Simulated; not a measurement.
# IrCl3 with oxygen replacing Cl: Gradients and hyperfine constants around a point defect

Defect: oxygen replacing Cl, neutral cell, 32 atoms; a supercell of IrCl3 (space group C2/c) built from a Materials Project structure (computed, not necessarily an observed phase), with the ions relaxed around the defect (PBE).

```xyz
32
Lattice="0.0357 4.9578 10.5017 0.0357 -4.9578 10.5017 7.1269 0.0000 0.0000" Properties=species:S:1:pos:R:3 pbc="T T T"
Ir    0.9701    1.2640   16.6395
Ir    4.4601    1.2692    6.1375
Ir    2.7609   -1.1727   14.8403
Ir    6.2547   -1.2199    4.3987
Ir    2.8048   -1.1580   11.2990
Ir    6.2051    3.6840   11.4025
Ir    0.8914   -3.7193    9.6601
Ir    4.4215    1.1242    9.6975
Cl    2.8792    1.1980    7.8927
Cl    6.4663   -3.7259    7.8781
O     3.0209    0.7678   11.0157
Cl    6.3071   -3.8694   11.2890
Cl    0.7337    3.8390    9.7234
Cl    4.4718   -1.2303    9.6380
Cl    2.5261   -3.5842   11.3658
Cl    6.1347    1.3152   11.3141
Cl    1.0793   -1.0866   16.4909
Cl    4.5938   -1.0869    6.0682
Cl    6.0424    1.3392    7.8905
Cl    2.4896   -3.7342    7.9181
Cl    0.7095    3.7218   13.1107
Cl    4.3547   -1.1845   13.0843
Cl    4.6706    3.6862   13.1876
Cl    1.2231   -1.0095   13.0449
Cl    2.6669    1.1791   14.9946
Cl    6.1368    1.1420    4.4814
Cl    1.0652   -1.3613    9.6974
Cl    4.4024    3.4830    9.8776
Cl    0.8170   -1.3334    6.0501
Cl    4.3895   -1.3386   16.5374
Cl    2.8056    1.4150    4.4410
Cl    6.4176    1.3871   14.9887
```

Atom numbers follow the list; atoms alike are taken as one site, whose name carries the number of the first.

The defect sits at fractional position (0.6019, 0.4470, 0.4186).

Method: Kohn–Sham DFT, PBE, plane waves and PAW, scalar-relativistic, collinear spin, 420 eV cutoff, Γ-centred 2×2×3 k-points, Fermi–Dirac smearing 0.01 eV. Start moments as typed (μB): 1 on each O, none on the rest.

Conventions: |V_zz| ≥ |V_yy| ≥ |V_xx|, η = (V_xx − V_yy)/V_zz, C_Q = eQV_zz/h.

Moments used: Q(17O) = -25.58 mb; Q(193Ir) = 751.0 mb; Q(35Cl) = -81.12 mb.

A_iso = (2μ₀/3) g_e μB g_N μN ρ_s(0)/(2S h), the Fermi-contact part, from the all-electron spin density at the nucleus; none is given for heavy atoms that carry spin.

(1) What gradients do the nuclei at and around the defect feel?

Answers

(1) The cell carries 1 unpaired electron (S = 1/2).

```
site  atoms alike  distance (Å)  V_zz (10²¹ V/m²)     η  C_Q (MHz)  m (μB)  A_iso (MHz)
   O            1          0.00              6.65  0.67      -4.11    0.39  -20.8 (17O)
 Ir8            1          1.96             13.97  0.39        254    0.17            –
 Ir5            1          1.96             13.80  0.43        251    0.17            –
Cl14            1          2.83             -23.4  0.17       45.8    0.00   0.9 (35Cl)
Cl22            1          3.14             -22.7  0.47       44.5    0.01   3.5 (35Cl)
 Cl9            1          3.16             -23.6  0.44       46.2    0.00  -0.2 (35Cl)
 Ir1            1          6.01              2.41  0.39       43.8    0.00  0.0 (193Ir)
Cl26            1          6.83             -23.3  0.44       45.7    0.00   0.0 (35Cl)
```

The nearest sites are listed, then the nearest (where missing) and the farthest of each element: 8 of 32 sites, with |V_zz| up to 23.9 on the others.

In the pure host the sites of Cl and Ir aren't cubic and carry a gradient already, which isn't given here, so their values aren't the defect's effect alone.

The impurity has 2 Ir at 1.96 Å, angle 111°. It stands 0.5 Å off the host's site.

The defect repeats with the cell of 32 atoms, so it feels its images. Cl26 lies about as near to a second image as to the first, so V_zz and η there (zeros too) aren't those beside a lone defect. Spin–orbit coupling is left out, which by the program's warning shifts gradients at and beside heavy atoms such as Ir by some per cent, and by up to a factor of two. The run lost most of its start moments on O; a state with other moments may lie lower. Semilocal functionals spread defect spins too far and underestimate core polarisation. On O A_iso is a small difference of large parts, and can be wrong severalfold and even in sign.

Cost: the run behind this (32 atoms in its input) took 8.1 min of wall time on 4 threads of Arm Neoverse V2, with a peak memory of 4 GiB. Launch command: `dft run input.yaml --threads 4 --pin off --max-ram 8192MiB --backend cpu --events-out ev --progress --plain --runs-dir out`. The machine was shared, and the program was a development build.
